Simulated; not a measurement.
A 2-atom cell of KF started from a crystallographic database, relaxed with r2SCAN: the symmetry is Fm-3m (No. 225, cubic); a = 5.318 Å in the conventional setting, 18.80 Å³ an atom. K is surrounded by 6 F at 2.66 Å; F is surrounded by 6 K at 2.66 Å. One-shot G0W0@PBE in a PAW code on a 4×4×4 mesh (contour deformation, no spin-orbit coupling), from a PBE gap of 6.259 eV over the mesh points (the G0W0 gap is direct on the mesh); the number N of bands summed and the screening cutoff rise together. Calculated for a static, non-magnetic cell.

```csv
N,cutoff (eV),1000/N,G0W0 gap (eV)
69,80,14.493,9.616
149,140,6.711,9.686
```

Lay a straight line in 1000/N through these rows.
The slope is -0.0090 eV per unit of 1000/N and the intercept 9.746 eV.

Predict the gap at N = 267 (210 eV).
9.746 + (-0.0090) × 3.745 = 9.712 eV; the run gives 9.806 eV, +0.094 eV from the line.

With that run's result added, what limit do the last two rows suggest?
Their slope is (9.806 − 9.686)/(3.745 − 6.711) = -0.0405, which meets 1/N = 0 at 9.96 eV, against 9.746 eV from the first line. The slope steepens, so 1/N isn't yet asymptotic and the true limit probably lies higher still; the k mesh isn't extrapolated.

Timing: 3 timed runs behind this (inputs of 2 atoms) took 2.6 to 32 s of wall time each, on 2 threads of Arm Neoverse V2. Launch command: `dft run input.yaml --threads 2 --pin off --max-ram 3686MiB --backend cpu --events-out ev --progress --plain --runs-dir out`. The hosts were shared, and the program was a development build.
